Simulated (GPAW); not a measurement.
The system is SnTe.

```
CELL_PARAMETERS angstrom
0.00000 3.15085 3.15085
3.15085 0.00000 3.15085
3.15085 3.15085 0.00000
ATOMIC_POSITIONS crystal
Te 0.50000 0.50000 0.50000
Sn 0.00000 0.00000 0.00000
```

- Program: GPAW 26.7.0
- Task: relaxation of cell and atoms
- Functional: revPBE
- Dispersion: D3(BJ)
- Potentials or basis: the program's PAW data sets (release 1.2.1) made for this functional
- Cutoff: 600 eV
- Basis: pw
- k mesh: 7 × 7 × 7
- Occupations: fermi-dirac, width 0.05 eV
- Spin: no spin polarisation

At the start: pressure -1.0 GPa; volume 31.28 Å³/atom.

Q: Where does the relaxation end?

A: Over 3 steps the energy falls by 2.2 meV/atom and the volume is 30.56 Å³/atom (-2.3 %); space group Fm-3m (No. 225, to 0.05 Å).

The path:
| step | energy change (eV) | largest force (eV/Å) | pressure (GPa) | volume (Å³) |
| --- | --- | --- | --- | --- |
| 1 | 0.0000 | 0.0000 | -1.01 | 62.56 |
| 2 | -0.0015 | 0.0000 | -0.83 | 62.30 |
| 3 | -0.0045 | 0.0000 | 0.03 | 61.12 |

Final structure:
```xyz
2
Lattice="0.0000 3.1265 3.1265 3.1265 0.0000 3.1265 3.1265 3.1265 0.0000" Properties=species:S:1:pos:R:3 pbc="T T T"
Te    3.1265    3.1265    3.1265
Sn    0.0000    0.0000    0.0000
```

Caveat: the real-space grid changes only in steps as the cell moves.

Timing: the revPBE+D3(BJ) cell relaxation behind this (2 atoms in its input) took 47 s of wall time on one thread of Arm Neoverse V1. The host was shared with other jobs.
